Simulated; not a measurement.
# TaTe4: structure and electronic properties, part 3 of 4

The task, for TaTe4: find the equilibrium cell and see whether it has a gap, which orbitals make up the states near it and how charge is shared.

DFT PBE, scalar-relativistic, plane waves, PAW. Earlier steps stand in the parts before.

### 4 Full relaxation

The input, input.yaml:

```yaml
crystal:
  lattice:
    - [6.633253679, 0.0, 0.0]
    - [0.0, 6.633253679, 0.0]
    - [0.0, 0.0, 6.9372292074]
  atoms:
    - { symbol: Ta, position: [0.0, 0.0, 0.2448952918] }
    - { symbol: Ta, position: [0.0, 0.0, 0.7448952918] }
    - { symbol: Te, position: [0.140180017, 0.3209348471, -0.005098823] }
    - { symbol: Te, position: [0.6790651529, 0.140180017, -0.005098823] }
    - { symbol: Te, position: [0.859819983, 0.6790651529, -0.005098823] }
    - { symbol: Te, position: [0.3209348471, 0.859819983, -0.005098823] }
    - { symbol: Te, position: [0.859819983, 0.3209348471, 0.494901177] }
    - { symbol: Te, position: [0.3209348471, 0.140180017, 0.494901177] }
    - { symbol: Te, position: [0.140180017, 0.6790651529, 0.494901177] }
    - { symbol: Te, position: [0.6790651529, 0.859819983, 0.494901177] }
basis:
  ecutwfc: 420
kpoints:
  mp_grid: { grid: [6, 6, 6] }
hamiltonian:
  xc: pbe
scf:
  occupations: { method: gaussian, width: 0.1 }
output:
  forces: true
  stress: true
  eigenvalues: true
relax:
  adjacent_minimum: "off"
  f_tol: 0.005
  max_steps: 80
  cell: { stress_tol: 0.05 }
```

Started as:

```bash
dft run input.yaml --threads 2 --pin off --max-ram 5120MiB --backend cpu --events-out ev --progress --plain --runs-dir out
```

Standard output:

```text
Warning: the atoms were moved onto the symmetric positions of the space group found under crystal.symmetry.tolerance 1.0e-5 (fractional; no operation is sought that the atoms, as they stand in a round, miss by more than twice it, and no atom is moved by as much as it), and the run uses the moved positions. Before a round's move an operation carried an atom to 6.53e-5 Å from where it should land, the largest such distance. Atom 0 (counting from 0) moved farthest, by 3.27e-5 Å; the longest move in fractions of the cell, of whichever atom, is 0.47 of the tolerance, in 1 round. To run the atoms as typed, lower crystal.symmetry.tolerance until the operations that they miss are no longer found, or set crystal.symmetry.detect: false (a key that needs symmetry detection or time reversal refuses this as the deck is read). The positions used, in the order of the run's atom list: position: [0.0, 0.0, 0.24489999996000003]; position: [0.0, 0.0, 0.74489999996]; position: [0.140180017, 0.3209348471, -0.005100000040000003]; position: [0.6790651529, 0.140180017, -0.005100000040000003]; position: [0.859819983, 0.6790651529, -0.005100000040000003]; position: [0.3209348471, 0.859819983, -0.005100000040000003]; position: [0.859819983, 0.3209348471, 0.49489999996]; position: [0.3209348471, 0.140180017, 0.49489999996]; position: [0.140180017, 0.6790651529, 0.49489999996]; position: [0.6790651529, 0.859819983, 0.49489999996];
Warning: RAYON_NUM_THREADS=2 ignored (pool sized by the plan → 2); use --threads N
Engine: dft, aarch64-unknown-linux-gnu
Pseudopotentials: kind: paw
Pseudopotential: Ta, paw, valence charge 13, recommended cutoff 420 eV (normal), Ta.paw
Pseudopotential: Te, paw, valence charge 16, recommended cutoff 420 eV (normal), Te.paw
Functional definition: PBE
  parameter kappa = 0.804
  parameter beta = 0.06672455060314922
  exchange = pbe_x(kappa = kappa, mu = beta*pi^2/3)
  correlation = pbe_c(beta = beta)
Crystal: 10 atoms, lattice volume = 305.238 Å³
Basis set: ecut = 420 eV, 5919 PW (Γ), exchange–correlation on 90×90×96 points (8 copies of the dense FFT grid, shifted against one another)
Bands: 93, of which v1, the nominal top of the filled ones, is band 77 counted from 1 (76 counted from 0)
Symmetry: 16 space group operations
Space group: P4/mcc (ITA 124), of the structure as read, at distance tolerance 6.7e-5 Å
k-points: 40 of 216
Non-local potential: Ta, projectors of the file, l = 0: 3, l = 1: 2, l = 2: 2, l = 3: 1
Non-local potential: Te, projectors of the file, l = 0: 2, l = 1: 2, l = 2: 2, l = 3: 2
PAW form: soft (Blöchl's): semilocal exchange-correlation on the pseudo side does not see the compensation charge
PAW one-centre angular grid: Ta, 590 points (default); XC on 64 Gauss nodes
PAW one-centre angular grid: Te, 590 points (default); XC on 64 Gauss nodes
Initial density: superposition of atomic densities (neutral atoms: chi_scale 0, normalization atom), corrected by the library's trained network
Initial wavefunctions: pseudopotential atomic-orbital guess
Functional: x = pbe(κ = 0.804, μ = 0.2195149727645171), c = pbe(β = 0.06672455060314922)
SCF iter   1: F=—  HF=-75706.639491 eV  |F-HF|=—  |Δ(HF+E_count)|=         —  Δρ=3.57e-3  dr2=2.63e-2  ethr=1.77e-3  ⟨swp⟩=7.2  Hψ=15138  notcnv=0  defer=10
preconditioner: auto → LDOS  [metal: Δε(μ)=0.055 eV  Ē_g=7.764 eV  σ=0.100 eV  W_gap=0.30  n_scr=80 (ndim 8)  ℏωp=16.2 eV  f_vac=0.074  D(μ)=3.66/eV (n_scr^D=18)  β→1.0]
SCF iter   2: F=—  HF=-75706.653049 eV  |F-HF|=—  |Δ(HF+E_count)|=   1.36e-2  Δρ=1.58e-3  dr2=9.54e-3  ethr=1.71e-5  ⟨swp⟩=2.0  Hψ=7387  notcnv=0  defer=40
SCF iter   3: F=—  HF=-75706.649822 eV  |F-HF|=—  |Δ(HF+E_count)|=   3.23e-3  Δρ=5.13e-4  dr2=1.07e-3  ethr=6.20e-6  ⟨swp⟩=2.0  Hψ=6399  notcnv=0  defer=40
SCF iter   4: F=—  HF=-75706.649674 eV  |F-HF|=—  |Δ(HF+E_count)|=   1.48e-4  Δρ=1.24e-4  dr2=8.19e-5  ethr=6.95e-7  ⟨swp⟩=2.0  Hψ=6382  notcnv=0  defer=40
SCF iter   5: F=—  HF=-75706.649820 eV  |F-HF|=—  |Δ(HF+E_count)|=   1.46e-4  Δρ=3.27e-5  dr2=3.61e-6  ethr=5.32e-8  ⟨swp⟩=2.0  Hψ=4225  notcnv=0  defer=40
SCF iter   6: F=—  HF=-75706.649821 eV  |F-HF|=—  |Δ(HF+E_count)|=   1.05e-6  Δρ=9.78e-6  dr2=2.79e-7  ethr=2.34e-9  ⟨swp⟩=2.0  Hψ=6388  notcnv=0  defer=40
SCF iter   7: F=-75706.649822 eV  HF=-75706.649821 eV  |F-HF|=5.21e-9  |Δ(HF+E_count)|=   1.95e-7  Δρ=2.67e-6  dr2=1.76e-8  ethr=6.49e-11  ⟨swp⟩=11.8  Hψ=17268  notcnv=0
SCF 1 converged in 7 iterations: F = -75706.649822 eV  dr2 = 1.76e-8
relax step   1: F+E_penalty+E_count = -75706.64982150 eV  Δ(F+E_penalty+E_count) = +0.000e0 eV  max|allowed force component| = 9.981e-3 eV/Å  Δτ_max = 0.0000 Å  P = +0.022 GPa  Ω = 305.238 Å³  (7 SCF iters, dr2 threshold 1.00e-7 eV, accepted)
Crystal: 10 atoms, lattice volume = 305.821 Å³
Basis set: ecut = 420 eV, 5951 PW (Γ), exchange–correlation on 90×90×96 points (8 copies of the dense FFT grid, shifted against one another)
Initial density: handed on by an earlier stage of this run
Initial wavefunctions: those handed on with the density
iter 1 solved again at ethr=4.50e-7 eV; its pass at ethr=3.10e-3 eV (dr2=6.93e-4 eV) is discarded
SCF iter   1: F=—  HF=-75706.649350 eV  |F-HF|=—  |Δ(HF+E_count)|=         —  Δρ=3.97e-4  dr2=6.43e-4  ethr=4.50e-7  ⟨swp⟩=3.0  Hψ=17458  notcnv=0
preconditioner: auto → LDOS  [metal: Δε(μ)=0.070 eV  Ē_g=7.767 eV  σ=0.100 eV  W_gap=0.38  n_scr=80 (ndim 8)  ℏωp=16.2 eV  f_vac=0.075  D(μ)=3.46/eV (n_scr^D=18)  β→1.0]
SCF iter   2: F=—  HF=-75706.649393 eV  |F-HF|=—  |Δ(HF+E_count)|=   4.26e-5  Δρ=3.26e-4  dr2=9.54e-4  ethr=4.17e-7  ⟨swp⟩=2.0  Hψ=6736  notcnv=0
SCF iter   3: F=—  HF=-75706.649209 eV  |F-HF|=—  |Δ(HF+E_count)|=   1.83e-4  Δρ=4.96e-5  dr2=1.23e-5  ethr=4.17e-7  ⟨swp⟩=2.0  Hψ=6652  notcnv=0
SCF iter   4: F=—  HF=-75706.649324 eV  |F-HF|=—  |Δ(HF+E_count)|=   1.15e-4  Δρ=1.23e-5  dr2=6.71e-7  ethr=8.00e-9  ⟨swp⟩=3.0  Hψ=6918  notcnv=0
SCF iter   5: F=—  HF=-75706.649324 eV  |F-HF|=—  |Δ(HF+E_count)|=   4.47e-9  Δρ=5.24e-6  dr2=9.52e-8  ethr=4.35e-10  ⟨swp⟩=2.0  Hψ=6724  notcnv=0
SCF iter   6: F=-75706.649324 eV  HF=-75706.649324 eV  |F-HF|=9.46e-10  |Δ(HF+E_count)|=   2.62e-8  Δρ=8.90e-7  dr2=1.83e-9  ethr=2.86e-11  ⟨swp⟩=7.1  Hψ=14534  notcnv=0
SCF 2 converged in 6 iterations: F = -75706.649324 eV  dr2 = 1.83e-9
relax step   2: F+E_penalty+E_count = -75706.64932393 eV  Δ(F+E_penalty+E_count) = +4.976e-4 eV  max|allowed force component| = 2.261e-2 eV/Å  Δτ_max = 0.0080 Å  P = +0.028 GPa  Ω = 305.821 Å³  energy of the carried Pulay correction = -1.036e-4 eV  (6 SCF iters, dr2 threshold 4.40e-8 eV, rejected (line search))
Crystal: 10 atoms, lattice volume = 305.438 Å³
iter 1 solved again at ethr=1.59e-7 eV; its pass at ethr=3.10e-3 eV (dr2=2.46e-4 eV) is discarded
SCF iter   1: F=—  HF=-75706.650305 eV  |F-HF|=—  |Δ(HF+E_count)|=         —  Δρ=2.48e-4  dr2=2.49e-4  ethr=1.59e-7  ⟨swp⟩=3.0  Hψ=17233  notcnv=0
preconditioner: auto → LDOS  [metal: Δε(μ)=0.063 eV  Ē_g=7.766 eV  σ=0.100 eV  W_gap=0.34  n_scr=80 (ndim 8)  ℏωp=16.2 eV  f_vac=0.074  D(μ)=3.47/eV (n_scr^D=18)  β→1.0]
SCF iter   2: F=—  HF=-75706.650321 eV  |F-HF|=—  |Δ(HF+E_count)|=   1.62e-5  Δρ=2.09e-4  dr2=3.62e-4  ethr=1.59e-7  ⟨swp⟩=2.1  Hψ=6736  notcnv=0
SCF iter   3: F=—  HF=-75706.650249 eV  |F-HF|=—  |Δ(HF+E_count)|=   7.20e-5  Δρ=3.07e-5  dr2=4.42e-6  ethr=1.59e-7  ⟨swp⟩=2.0  Hψ=6724  notcnv=0
SCF iter   4: F=—  HF=-75706.650380 eV  |F-HF|=—  |Δ(HF+E_count)|=   1.31e-4  Δρ=7.88e-6  dr2=3.16e-7  ethr=2.87e-9  ⟨swp⟩=3.0  Hψ=6898  notcnv=0
SCF iter   5: F=—  HF=-75706.650380 eV  |F-HF|=—  |Δ(HF+E_count)|=   1.21e-8  Δρ=3.02e-6  dr2=3.11e-8  ethr=2.05e-10  ⟨swp⟩=2.0  Hψ=6724  notcnv=0
SCF iter   6: F=—  HF=-75706.650380 eV  |F-HF|=—  |Δ(HF+E_count)|=   7.32e-9  Δρ=5.19e-7  dr2=6.75e-10  ethr=2.02e-11  ⟨swp⟩=2.0  Hψ=6718  notcnv=0
SCF iter   7: F=-75706.650380 eV  HF=-75706.650380 eV  |F-HF|=1.46e-11  |Δ(HF+E_count)|=  4.80e-10  Δρ=1.45e-7  dr2=5.29e-11  ethr=1.00e-12  ⟨swp⟩=6.7  Hψ=14444  notcnv=0
SCF 3 converged in 7 iterations: F = -75706.650380 eV  dr2 = 5.29e-11
relax step   3: F+E_penalty+E_count = -75706.65038025 eV  Δ(F+E_penalty+E_count) = -5.587e-4 eV  max|allowed force component| = 9.229e-4 eV/Å  Δτ_max = 0.0026 Å  P = -0.001 GPa  Ω = 305.438 Å³  energy of the carried Pulay correction = -3.557e-5 eV  (7 SCF iters, accepted)
Initial wavefunctions: pseudopotential atomic-orbital guess (no wavefunctions were taken with the density)
iter 1 solved again at ethr=3.57e-7 eV; its pass at ethr=3.10e-3 eV (dr2=5.50e-4 eV) is discarded
SCF iter   1: F=—  HF=-75706.649843 eV  |F-HF|=—  |Δ(HF+E_count)|=         —  Δρ=7.05e-5  dr2=3.24e-7  ethr=3.57e-7  ⟨swp⟩=3.3  Hψ=23772  notcnv=0
eigensolver tolerance schedule: the retry pair's looser diagonalisation over-reported the residual by 1696.09 of it (diagonalisation noise at 0.24 of the residual, at the tolerance the schedule requests for it); recorded, not acted on — ethr = c·dr2/N_el stays at c = 1.0e-1
preconditioner: auto → LDOS  [metal: Δε(μ)=0.063 eV  Ē_g=7.766 eV  σ=0.100 eV  W_gap=0.35  n_scr=80 (ndim 8)  ℏωp=16.2 eV  f_vac=0.074  D(μ)=3.47/eV (n_scr^D=18)  β→1.0]
SCF iter   2: F=—  HF=-75706.650425 eV  |F-HF|=—  |Δ(HF+E_count)|=   5.82e-4  Δρ=1.77e-6  dr2=2.27e-8  ethr=2.11e-10  ⟨swp⟩=3.0  Hψ=7675  notcnv=0
SCF iter   3: F=—  HF=-75706.650425 eV  |F-HF|=—  |Δ(HF+E_count)|=   5.79e-9  Δρ=1.20e-6  dr2=1.42e-8  ethr=1.47e-11  ⟨swp⟩=2.9  Hψ=7345  notcnv=0
SCF iter   4: F=—  HF=-75706.650425 eV  |F-HF|=—  |Δ(HF+E_count)|=   1.99e-9  Δρ=3.16e-7  dr2=3.78e-10  ethr=9.24e-12  ⟨swp⟩=2.0  Hψ=4029  notcnv=0
SCF iter   5: F=-75706.650425 eV  HF=-75706.650425 eV  |F-HF|=8.73e-11  |Δ(HF+E_count)|=   1.00e-9  Δρ=1.02e-7  dr2=6.93e-11  ethr=1.00e-12  ⟨swp⟩=7.8  Hψ=14593  notcnv=0
SCF 4 converged in 5 iterations: F = -75706.650425 eV  dr2 = 6.93e-11
relax step   4: F+E_penalty+E_count = -75706.65042523 eV  Δ(F+E_penalty+E_count) = -4.498e-5 eV  max|allowed force component| = 9.221e-4 eV/Å  Δτ_max = 0.0000 Å  P = -0.001 GPa  Ω = 305.438 Å³  stress off target by 2.28e-3 GPa  SCF on the basis re-selected at this cell (its energy is not comparable with the rows above)  (5 SCF iters)
basis re-selected at this cell: Δ(F+E_penalty+E_count) = -4.498e-5 eV, ΔP = -0.000 GPa vs the last step (what re-selecting the basis moved, of the pressure what is left beyond the Pulay correction that the steps carried, after the strain that the cell walked since its last selection, with what the two solves' SCF thresholds leave and, on support functions, any second-order correction that the steps lacked; it is no measure of the basis error at this ecutwfc). This SCF's stress stands 2.28e-3 GPa from its target on what of the cell is left free (relax.cell.stress_tol is 5.00e-2 GPa) and its largest allowed force component is 9.22e-4 eV/Å (relax.f_tol is 5.00e-3 eV/Å): within both
SCF converged after 5 iterations
Free energy (F): -75706.650425 eV
Harris-Foulkes:  -75706.650425 eV  (|F-HF|=8.73e-11)
Internal energy: -75706.633070 eV  (E = F + TS)
E sigma→0 (E₀):  -75706.641748 eV
Entropy (-TS):   -0.017355 eV (-1.736 meV/atom)
Fermi energy:    10.240940 eV
--- Per-component energies (eV) ---
  E_band       = -2406.499377
  E_kinetic    = 2175.081110
  E_local      = -13118.957083  (includes V_loc(G=0)·N_el)
  E_nonlocal   = -2454.015166
  E_hartree    = 7748.913806
  E_xc         = -1431.050574
  E_vxc        = -1240.936146  (∫ρ·V_xc dr)
  E_paw        = -54091.613935  (= ΣΔE_a)
  E_vpaw       = -3265.497923  (= ΣTr[D̂ρ^β])
  E_aug_tail   = -0.001233  (compensation charges beyond the density's cutoff)
  E_ewald      = -14534.989995
  E_smearing   = -0.017355  (= −TS)
  E_closure    = -0.000000  (closes the sum)
  Σ components = -75706.650425   (vs F -75706.650425, Δ=0.00e0)
--- Forces (eV/Å), atoms counted from 1 ---
  atom   1  Ta     0.00000000     0.00000000     0.00000000
  atom   2  Ta    -0.00000000     0.00000000    -0.00000000
  atom   3  Te    -0.00013305     0.00092211    -0.00000000
  atom   4  Te    -0.00092211    -0.00013305     0.00000000
  atom   5  Te     0.00013305    -0.00092211     0.00000000
  atom   6  Te     0.00092211     0.00013305     0.00000000
  atom   7  Te     0.00013305     0.00092211    -0.00000000
  atom   8  Te     0.00092211    -0.00013305    -0.00000000
  atom   9  Te    -0.00013305    -0.00092211     0.00000000
  atom  10  Te    -0.00092211     0.00013305     0.00000000
  max |Σ_I F_I| component: 2.82e-18 eV/Å
--- Stress (GPa, compression-positive) ---
       -0.001009      -0.000000      -0.000000
       -0.000000      -0.001009      -0.000000
       -0.000000      -0.000000      -0.002283
  P = ⅓ Tr σ = -0.0014 GPa (-0.014 kbar)
--- Band table (eV; the first three rows and the last of 40) ---
  k-point 0: bands = ["-58.4163", "-58.4125", "-27.0612", "-27.0599", "-27.0482", "-27.0466", "-27.0102", "-27.0102", "-27.0076", "-27.0076", "-26.9972", "-26.9972", "-26.9945", "-26.9945", "-26.9937", "-26.9923", "-26.9921", "-26.9883", "-26.9856", "-26.9850", "-26.9842", "-26.9831", "-26.9734", "-26.9734", "-26.9666", "-26.9666", "-26.8825", "-26.8825", "-26.8793", "-26.8762", "-26.8735", "-26.8729", "-26.8729", "-26.8714", "-26.8709", "-26.8698", "-26.8672", "-26.8672", "-26.8651", "-26.8640", "-26.8640", "-26.8635", "-25.0057", "-24.8861", "-24.8861", "-24.8714", "-24.8601", "-24.8601", "-3.3532", "-2.1096", "-1.0420", "-0.8399", "-0.8399", "-0.6229", "-0.4224", "-0.4224", "3.8848", "4.0746", "4.8842", "5.6949", "5.9282", "5.9534", "5.9534", "6.7505", "6.9231", "6.9231", "7.0402", "7.0402", "7.5383", "7.9413", "8.7131", "8.7481", "8.7481", "8.9610", "9.0696", "9.5387", "10.1681", "11.0043", "11.0043", "11.5646", "11.8387", "11.9952", "11.9952", "12.1120", "12.1120", "12.5966", "12.7230", "13.0244", "13.5227", "13.8596", "13.8596", "14.4504", "15.8608"]
  k-point 1: bands = ["-58.4161", "-58.4127", "-27.0611", "-27.0600", "-27.0480", "-27.0467", "-27.0101", "-27.0101", "-27.0078", "-27.0078", "-26.9970", "-26.9970", "-26.9947", "-26.9947", "-26.9935", "-26.9923", "-26.9921", "-26.9889", "-26.9856", "-26.9851", "-26.9840", "-26.9830", "-26.9728", "-26.9728", "-26.9671", "-26.9671", "-26.8819", "-26.8819", "-26.8793", "-26.8766", "-26.8736", "-26.8736", "-26.8732", "-26.8713", "-26.8708", "-26.8700", "-26.8670", "-26.8670", "-26.8649", "-26.8642", "-26.8642", "-26.8636", "-24.9969", "-24.8843", "-24.8843", "-24.8805", "-24.8619", "-24.8619", "-3.2876", "-2.2200", "-1.0137", "-0.8141", "-0.8141", "-0.6501", "-0.4529", "-0.4529", "3.9858", "4.3216", "4.8240", "5.4891", "5.7538", "5.9992", "5.9992", "6.7406", "6.7406", "6.9959", "7.2533", "7.2533", "7.8058", "7.9902", "8.4573", "8.6083", "8.6083", "8.7506", "8.8729", "9.7820", "10.0513", "11.0189", "11.0189", "11.6597", "11.8113", "11.9394", "11.9394", "12.3633", "12.4000", "12.4000", "12.7611", "12.8828", "13.4183", "13.8541", "13.8541", "14.8759", "15.9785"]
  k-point 2: bands = ["-58.4154", "-58.4134", "-27.0609", "-27.0602", "-27.0477", "-27.0469", "-27.0096", "-27.0096", "-27.0083", "-27.0083", "-26.9966", "-26.9966", "-26.9953", "-26.9953", "-26.9928", "-26.9922", "-26.9921", "-26.9903", "-26.9855", "-26.9852", "-26.9835", "-26.9828", "-26.9715", "-26.9715", "-26.9682", "-26.9682", "-26.8802", "-26.8802", "-26.8791", "-26.8776", "-26.8754", "-26.8754", "-26.8723", "-26.8711", "-26.8709", "-26.8703", "-26.8663", "-26.8663", "-26.8647", "-26.8647", "-26.8645", "-26.8637", "-24.9725", "-24.9053", "-24.8796", "-24.8796", "-24.8666", "-24.8666", "-3.0993", "-2.4930", "-0.9362", "-0.7423", "-0.7423", "-0.7255", "-0.5341", "-0.5341", "4.2741", "4.7711", "4.8972", "5.1303", "5.4410", "6.1276", "6.1276", "6.5248", "6.5248", "7.3133", "7.5466", "7.5532", "7.5532", "8.1621", "8.1820", "8.2782", "8.2782", "8.6540", "8.9314", "9.7568", "10.1804", "11.1726", "11.1726", "11.3610", "11.7016", "11.8120", "11.8120", "11.8788", "12.8463", "12.8963", "12.8963", "13.1994", "13.2753", "13.7254", "13.7254", "15.2392", "15.6404"]
  k-point 39: bands = ["-58.4144", "-58.4144", "-27.0535", "-27.0535", "-27.0535", "-27.0535", "-27.0167", "-27.0167", "-27.0166", "-27.0166", "-26.9928", "-26.9928", "-26.9928", "-26.9928", "-26.9917", "-26.9917", "-26.9852", "-26.9852", "-26.9852", "-26.9852", "-26.9835", "-26.9835", "-26.9690", "-26.9690", "-26.9684", "-26.9684", "-26.8785", "-26.8785", "-26.8767", "-26.8767", "-26.8767", "-26.8767", "-26.8731", "-26.8731", "-26.8682", "-26.8682", "-26.8676", "-26.8676", "-26.8676", "-26.8676", "-26.8635", "-26.8635", "-24.9390", "-24.9390", "-24.8732", "-24.8732", "-24.8732", "-24.8732", "-1.8379", "-1.8379", "-1.8379", "-1.8379", "-1.6313", "-1.6313", "-0.0191", "-0.0191", "5.9599", "5.9599", "5.9690", "5.9690", "5.9690", "5.9690", "6.1554", "6.1554", "7.0535", "7.0535", "7.0535", "7.0535", "7.0978", "7.0978", "8.2574", "8.2574", "8.5304", "8.5304", "8.5304", "8.5304", "10.0169", "10.0169", "11.0024", "11.0024", "11.4172", "11.4172", "11.9460", "11.9460", "12.6397", "12.6397", "12.6397", "12.6397", "13.4694", "13.4694", "13.9790", "13.9790", "16.3913"]
--- Relaxed structure (3 steps of the walk, 2 accepted, 1 SCFs on fresh bases) ---
  F+E_penalty+E_count = -75706.65042523 eV   max|allowed force component| = 9.221e-4 eV/Å   (the final SCF, on the basis selected at the relaxed cell)
  cell:  # Å, volume = 305.4383 Å³
    - [6.64218328270136, 9.4868931863963e-35, 0.0]
    - [9.4868931863963e-35, 6.64218328270136, 0.0]
    - [0.0, 0.0, 6.923119694697004]
  atoms:
    - { symbol: Ta, position: [-6.537981056976275e-21, 1.8111358157653425e-71, 0.2448999999600001] }
    - { symbol: Ta, position: [-6.537981056976275e-21, 1.8111358157653425e-71, 0.7448999999600001] }
    - { symbol: Te, position: [0.1398053339289417, 0.3210555983001575, -0.005100000040000003] }
    - { symbol: Te, position: [0.6789444016998426, 0.1398053339289417, -0.005100000040000003] }
    - { symbol: Te, position: [0.8601946660710583, 0.6789444016998426, -0.005100000040000003] }
    - { symbol: Te, position: [0.3210555983001575, 0.8601946660710583, -0.005100000040000003] }
    - { symbol: Te, position: [0.8601946660710583, 0.3210555983001575, 0.4948999999600001] }
    - { symbol: Te, position: [0.3210555983001575, 0.1398053339289417, 0.4948999999600001] }
    - { symbol: Te, position: [0.1398053339289417, 0.6789444016998426, 0.4948999999600001] }
    - { symbol: Te, position: [0.6789444016998426, 0.8601946660710583, 0.4948999999600001] }
```

Run time: 2.2 min. Hardware: 2 threads of Arm Neoverse V2, shared host; peak memory 1.1 GiB.

The steps of the relaxation:

| step | E - E(step 1) (eV/cell) | largest force component (eV/Å) | pressure (GPa) | volume (Å³) |
| --- | --- | --- | --- | --- |
| 1 | 0.0000 | 0.0100 | 0.02 | 305.24 |
| 2 | 0.0005 | 0.0226 | 0.03 | 305.82 |
| 3 | -0.0006 | 0.0009 | 0.00 | 305.44 |
| 4 | -0.0006 | 0.0009 | 0.00 | 305.44 |

Step 1 is the start. Step 4 repeats the geometry before it on a plane-wave basis chosen anew for that cell, so its energy need not be comparable with the rows above. Step 2 was tried and not accepted.

|  | before | after | change |
| --- | --- | --- | --- |
| a (Å) | 6.633 | 6.642 | +0.1 % |
| b (Å) | 6.633 | 6.642 | +0.1 % |
| c (Å) | 6.937 | 6.923 | -0.2 % |
| volume (Å³/atom) | 30.52 | 30.54 | +0.1 % |
| shortest distance (Å) | 2.899 | 2.899 | 0.0 % |
| space group (0.01 Å) | P4/mcc | P4/mcc | same |

Forces and stress were held to the start's 16 operations: a distortion of lower symmetry was not tested.

(Continued in part 4 of 4.)
